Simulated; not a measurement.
# BW (Cmcm): settings compared, part 2 of 2

The steps go on from the part before.

## (3) Single point, PBE0

input

```
crystal:
  lattice:
    - [1.58090606, -4.24111568, 0.0]
    - [1.58090606, 4.24111568, 0.0]
    - [0.0, 0.0, 3.0951265]
  atoms:
    - { symbol: W, position: [0.14461477, 0.85538523, 0.25] }
    - { symbol: W, position: [0.85538523, 0.14461477, 0.75] }
    - { symbol: B, position: [0.43897816, 0.56102184, 0.25] }
    - { symbol: B, position: [0.56102184, 0.43897816, 0.75] }
hamiltonian:
  xc: pbe0
  pseudopotentials: { kind: paw }
kpoints:
  mp_grid: { grid: [6, 6, 6] }
scf:
  occupations: { method: fermi_dirac, width: 0.05 }
output:
  forces: true
  stress: true
  eigenvalues: true
```

Potentials or basis: built-in PAW.

The program printed:

```text
Warning: output.stress: scf.convergence.dr2_threshold = 1e-7 eV (the SCF's general default) is looser than the 4e-10 eV advised for a printed stress (1e-10 eV for each atom of the cell: 4). What an SCF threshold leaves in a stress goes as its square root, and in the free energy as the threshold itself, and one threshold admits the most on a small cell: of the crystals measured, under no hybrid functional and no lock of the moments, on runs that ended without the residual-converged pass, on stresses that held no estimate of that error, the worst erred by over 100 MPa in a component at 1e-7 eV an atom and by under 5 at 1e-10. Set scf.convergence.dr2_threshold to 4e-10 eV or tighter. The threshold is an SCF's pass mark: one that does not reach it within its budget of iterations ends unconverged, or closes short of it on a stop that the run arms, and scf.convergence.dr2_threshold's page says what that costs each kind of run
Warning: output.stress: scf.exx.energy_threshold = 1e-6 eV is looser than the 4e-8 eV advised for a stress under a hybrid functional (1e-8 eV for each atom of the cell: 4). Every SCF of the exchange loop can meet its threshold on dr2 while the loop round them stops early: no threshold on dr2 bounds what that leaves in the stress. Set scf.exx.energy_threshold to 4e-8 eV or tighter. The threshold is the loop's pass mark: a loop that does not reach it within its budget of cycles ends unconverged, and scf.exx.energy_threshold's page has the law
[... 155 lines left out ...]
  k-point 0: bands = ["-57.2782", "-57.1513", "-20.6559", "-20.2054", "-20.1832", "-19.9330", "-19.7471", "-19.7119", "5.2829", "11.0991", "15.1594", "15.5365", "15.9720", "16.1105", "18.1897", "19.7791", "20.4795", "21.4397", "23.3500", "23.8172", "24.7094"]
  k-point 1: bands = ["-57.2658", "-57.1559", "-20.5905", "-20.2753", "-20.1563", "-19.9405", "-19.8714", "-19.7612", "5.8044", "11.5711", "13.9503", "15.6020", "15.9192", "16.5756", "17.6157", "18.4911", "20.7123", "22.5092", "23.2902", "24.0066", "24.6661"]
  k-point 2: bands = ["-57.2350", "-57.1715", "-20.4338", "-20.3938", "-20.1164", "-20.0892", "-19.9651", "-19.9058", "7.2104", "11.4102", "13.0922", "15.1577", "16.0797", "16.5333", "16.7171", "16.8684", "22.7235", "23.9075", "23.9901", "24.7370", "25.3450"]
  k-point 51: bands = ["-57.1994", "-57.1994", "-20.7165", "-20.7165", "-20.0181", "-20.0181", "-19.7716", "-19.7716", "9.3098", "9.3098", "14.4123", "14.4123", "16.7801", "16.7801", "17.7042", "17.7042", "20.1782", "20.1782", "22.1587", "22.1587", "25.3675"]
```

Run time: 40 s. Hardware: 1 × NVIDIA H100 80GB HBM3 with 2 threads of AMD EPYC 7R13 (Zen 3), shared host; peak memory 2.8 GiB.

Results:

```
Free energy            : -21080.1564 eV
Pressure               : -3.4 GPa
Largest force          : 0.161 eV/Å
Band gap on the k mesh : none (metal or under the smearing width)
```

Forces in eV/Å, atoms in the order of the input:
```
W    0.000  0.161  0.000
W    0.000 -0.161  0.000
B    0.000  0.063  0.000
B    0.000 -0.063  0.000
```

Stress tensor (GPa, compression positive):
```
-4.55  0.00  0.00
 0.00 -4.13  0.00
 0.00  0.00 -1.50
```

Caveat: the PAW data sets come from PBE, with cores solved anew for the run's functional, which leaves a small shift of forces and pressure; the thresholds are loose for stress.

## (4) Relaxation of cell and atoms, PBE0

input: that of step 3 with these lines changed.

```diff
@@ -21 +21,9 @@
   eigenvalues: true
+  write_density: true
+  write_potential: true
+  elf: true
+  volumetric_format: npy
+relax:
+  f_tol: 0.01
+  max_steps: 40
+  cell: { stress_tol: 0.05 }
```

Potentials or basis: built-in PAW.

The program printed:

```text
GPUs: using 1 of 1 available (devices: 1).
[... 4 set-up lines as earlier in the session ...]
Functional definition: PBE0
[... 1 set-up line as earlier in the session ...]
  parameter kappa = 0.804
  parameter beta = 0.06672455060314922
  exchange = (1 - a)*pbe_x(kappa = kappa, mu = beta*pi^2/3) + a*exact_x
  correlation = pbe_c(beta = beta)
device memory: the entry about to start is reckoned to put 1.1 GiB on a device that reports 20.7 GiB free (of which the cap on the GPU budget leaves the run 18.0 GiB)
GPU FFT provider: cuFFT
GPU libraries: cuBLAS 13.8.2, cuFFT 12.4.0, cuSOLVER 12.3.4
Crystal: 4 atoms, lattice volume = 41.504 Å³
Basis set: ecut = 420 eV, 813 PW (Γ), exchange–correlation on 64×64×48 points (8 copies of the dense FFT grid, shifted against one another)
Bands: 21, of which v1, the nominal top of the filled ones, is band 17 counted from 1 (16 counted from 0)
[... 2 set-up lines as earlier in the session ...]
[... 392 lines left out ...]
  E_hartree    = 465.590594
  E_xc         = -464.655865
  E_vxc        = -432.236517  (∫ρ·V_xc dr)
  E_exx        = -106.331964  (= α·E_x^exact, valence–valence)
  E_paw        = -17309.260726  (= ΣΔE_a)
  E_vpaw       = -245.352686  (= ΣTr[D̂ρ^β])
  E_aug_tail   = -0.000125  (compensation charges beyond the density's cutoff)
  E_ewald      = -3424.784878
  E_core_change = -5.906140  (= ΣΔE_core)
  E_smearing   = -0.001213  (= −TS)
  E_closure    = -0.000000  (closes the sum)
  Σ components = -21080.162940   (vs F -21080.162940, Δ=0.00e0)
--- Forces (eV/Å), atoms counted from 1 ---
  atom   1  W      0.00000000    -0.00040691     0.00000000
  atom   2  W      0.00000000     0.00040691     0.00000000
  atom   3  B      0.00000000    -0.00014589     0.00000000
  atom   4  B      0.00000000     0.00014589     0.00000000
  max |Σ_I F_I| component: 0.00e0 eV/Å
--- Stress (GPa, compression-positive) ---
       -0.006204       0.000000       0.000000
        0.000000      -0.014400       0.000000
        0.000000       0.000000      -0.003462
  P = ⅓ Tr σ = -0.0080 GPa (-0.080 kbar)
--- Band table (eV; the first three rows and the last of 52) ---
  k-point 0: bands = ["-57.0487", "-56.9173", "-20.4483", "-19.9983", "-19.9495", "-19.7016", "-19.5227", "-19.4750", "5.4414", "11.2245", "15.3109", "15.7470", "16.2047", "16.2568", "18.3696", "20.0034", "20.6409", "21.6576", "23.5423", "24.0916", "24.9299"]
  k-point 1: bands = ["-57.0361", "-56.9222", "-20.3810", "-20.0661", "-19.9228", "-19.7089", "-19.6483", "-19.5273", "5.9658", "11.6984", "14.1100", "15.8175", "16.1258", "16.7204", "17.7805", "18.6792", "20.8864", "22.7503", "23.5518", "24.2665", "24.9180"]
  k-point 2: bands = ["-57.0045", "-56.9387", "-20.2174", "-20.1799", "-19.8982", "-19.8560", "-19.7331", "-19.6789", "7.3780", "11.5668", "13.2454", "15.3508", "16.2574", "16.7107", "16.8821", "17.0162", "22.9030", "24.1756", "24.2702", "24.9802", "25.6039"]
  k-point 51: bands = ["-56.9678", "-56.9678", "-20.5128", "-20.5128", "-19.7856", "-19.7856", "-19.5365", "-19.5365", "9.4813", "9.4813", "14.5701", "14.5701", "16.9760", "16.9760", "17.8451", "17.8451", "20.4228", "20.4228", "22.4540", "22.4540", "25.5152"]
--- Relaxed structure (6 steps of the walk, 6 accepted, 1 SCFs on fresh bases) ---
  F+E_penalty+E_count = -21080.16294034 eV   max|allowed force component| = 4.069e-4 eV/Å   (the final SCF, on the basis selected at the relaxed cell)
  cell:  # Å, volume = 41.1290 Å³
    - [1.5722580908368253, -4.221227973751619, 0.0]
    - [1.5722580908368253, 4.221227973751619, 0.0]
    - [0.0, 0.0, 3.09852486346229]
  atoms:
    - { symbol: W, position: [0.14420590868997774, 0.8557940913100222, 0.24999999999999997] }
    - { symbol: W, position: [0.8557940913100222, 0.14420590868997774, 0.75] }
    - { symbol: B, position: [0.4382085269218082, 0.5617914730781918, 0.24999999999999997] }
    - { symbol: B, position: [0.5617914730781918, 0.4382085269218082, 0.75] }
```

rho_z.tsv:

```text
# z_ang	rho[e/angstrom^3]
# format = dft-planar-average/11
# lattice	1.572258091	-4.221227974	0.000000000
# lattice	1.572258091	4.221227974	0.000000000
# lattice	0.000000000	0.000000000	3.098524863
# sites	4
# site	74	1.572258091	3.003775942	0.774631216
# site	74	1.572258091	-3.003775942	2.323893648
# site	5	1.572258091	0.521671789	0.774631216
# site	5	1.572258091	-0.521671789	2.323893648
0.000000	5.968771e-1
0.129105	6.385028e-1
0.258210	7.427765e-1
0.387316	8.600294e-1
0.516421	9.440261e-1
0.645526	9.814726e-1
[... 16 lines left out ...]
2.840314	7.427765e-1
2.969420	6.385028e-1
```

It took 3.8 min on 1 × NVIDIA H100 80GB HBM3 with 2 threads of AMD EPYC 7R13 (Zen 3), shared host; peak memory 2.9 GiB.

What came out:

* Free energy: -21080.1629 eV
* Relaxed volume: 10.28 Å³/atom
* Relaxed cell: a = 4.505 Å, b = 4.505 Å, c = 3.099 Å, α = 90.00°, β = 90.00°, γ = 139.14°
* Space group after relaxing (to 0.05 Å): Cmcm (No. 63)
* Energy gained by relaxing: 1.6 meV/atom
* Ionic steps: 7
* Pressure after relaxing: 0.0 GPa
* Band gap on the k mesh: none (metal or under the smearing width)

Step by step:
```tsv
step	energy change (eV)	largest force (eV/Å)	volume (Å³)
1	0.0000	0.1613	41.50
2	-0.0030	0.0399	40.80
3	-0.0067	0.0634	41.14
4	-0.0069	0.0056	41.14
5	-0.0069	0.0037	41.12
6	-0.0069	0.0003	41.13
7	-0.0066	0.0004	41.13
```

Final structure:
```
CELL_PARAMETERS angstrom
1.57226 -4.22123 0.00000
1.57226 4.22123 0.00000
0.00000 0.00000 3.09852
ATOMIC_POSITIONS crystal
W 0.14421 0.85579 0.25000
W 0.85579 0.14421 0.75000
B 0.43821 0.56179 0.25000
B 0.56179 0.43821 0.75000
```

Levels at points of the mesh, in eV from the Fermi level:
| k point | band 14 | band 15 | band 16 | band 17 | band 18 | band 19 | band 20 | band 21 |
| --- | --- | --- | --- | --- | --- | --- | --- | --- |
| (0.00, 0.00, 0.00) | -5.83 | -3.71 | -2.08 | -1.44 | -0.43 | 1.46 | 2.01 | 2.85 |
| (0.00, 0.00, -0.50) | -6.54 | -5.03 | -5.03 | 2.83 | 2.83 | 3.31 | 3.31 | 4.38 |
| (0.00, -0.50, 0.00) | -5.60 | -4.25 | -3.38 | -1.08 | -0.53 | 1.84 | 2.42 | 3.48 |
| (0.00, -0.50, -0.50) | -6.56 | -4.38 | -4.38 | 3.21 | 3.21 | 3.74 | 3.74 | 6.71 |
| (-0.50, -0.50, 0.00) | -5.95 | -4.62 | -1.29 | -0.76 | 0.96 | 1.25 | 2.58 | 2.63 |
| (-0.50, -0.50, -0.50) | -5.11 | -4.24 | -4.24 | -1.66 | -1.66 | 0.37 | 0.37 | 3.43 |

Caveat: the plane-wave basis is chosen anew once the cell has moved, so the energies of steps on either side of that aren't comparable; the PAW data sets come from PBE, with cores solved anew for the run's functional, which leaves a small shift of forces and pressure.

## (5) The runs side by side

```tsv
task	level	cell	gap on the mesh (eV)	pressure (GPa)	relaxed volume (Å³/atom)
relaxation of cell and atoms	HSE06	relaxed	none	0.0	10.28
single point	PBE0	as given	none	-3.4	-
relaxation of cell and atoms	PBE0	relaxed	none	0.0	10.28
```

Alike in all rows: potentials or basis built-in PAW; no spin polarisation; k mesh 6 × 6 × 6; cutoff (eV) 420; smearing fermi-dirac 0.05 eV.

Caveats: the PAW data sets come from PBE, with cores solved anew for the run's functional, which leaves a small shift of forces and pressure; the plane-wave basis is chosen anew once the cell has moved, so the energies of steps on either side of that aren't comparable (some runs); the thresholds are loose for stress (some runs).

Absolute energies hang on the potentials; compare differences alone.
